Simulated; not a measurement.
YbAl3:

```
CELL_PARAMETERS angstrom
4.29210 0.00000 0.00000
0.00000 4.29210 0.00000
0.00000 0.00000 4.29210
ATOMIC_POSITIONS crystal
Yb 0.00000 0.00000 0.00000
Al 0.50000 0.00000 0.50000
Al 0.50000 0.50000 0.00000
Al 0.00000 0.50000 0.50000
```

The cell comes from a database or a generator and needn't be the stable form of this composition.

Base run:

* Program: an electronic-structure code
* Functional: PBEsol
* Potentials or basis: all-electron LAPW, scalar-relativistic
* Cutoff: 193 eV
* Density cutoff: 773 eV
* Basis error allowed: 0.002 eV/atom
* k mesh: 6 × 6 × 6
* Occupations: fermi-dirac, width 0.05 eV
* Spin: collinear spin, ferromagnetic start
* Starting moments: [1.0, 0.0, 0.0, 0.0] μB

Its results: pressure -5.0 GPa; net moment 0.00 μB per cell.

Task: After a change of settings the same cell gave: pressure -0.3 GPa; net moment 0.00 μB per cell. Which change was it?
A. k mesh from 6 × 6 × 6 to 4 × 4 × 4
B. hubbard terms from none to Yb f U = 6 eV
C. potentials or basis from all-electron LAPW, scalar-relativistic to all-electron LAPW, non-relativistic
D. potentials or basis from all-electron LAPW, scalar-relativistic to all-electron LAPW, inner shells corrected to Dirac's equation

Result: C.

Caveats: an open f shell can end in a state above the lowest; relativity is left out, which matters for the heavier elements (some runs).

Not every run made on this cell is shown here.

Cost: 12 timed runs behind this (inputs of 4 atoms) took 7.4 s to 1.7 min of wall time each (median 24 s), on 4 threads of various AMD EPYC, Arm Neoverse and Intel Xeon processors. For example: PBEsol band structure (5 runs), 7.4 to 26 s each; PBEsol single point, 22 s. Each time covers all that its run computed. The hosts were shared with other jobs. The program was a development build.
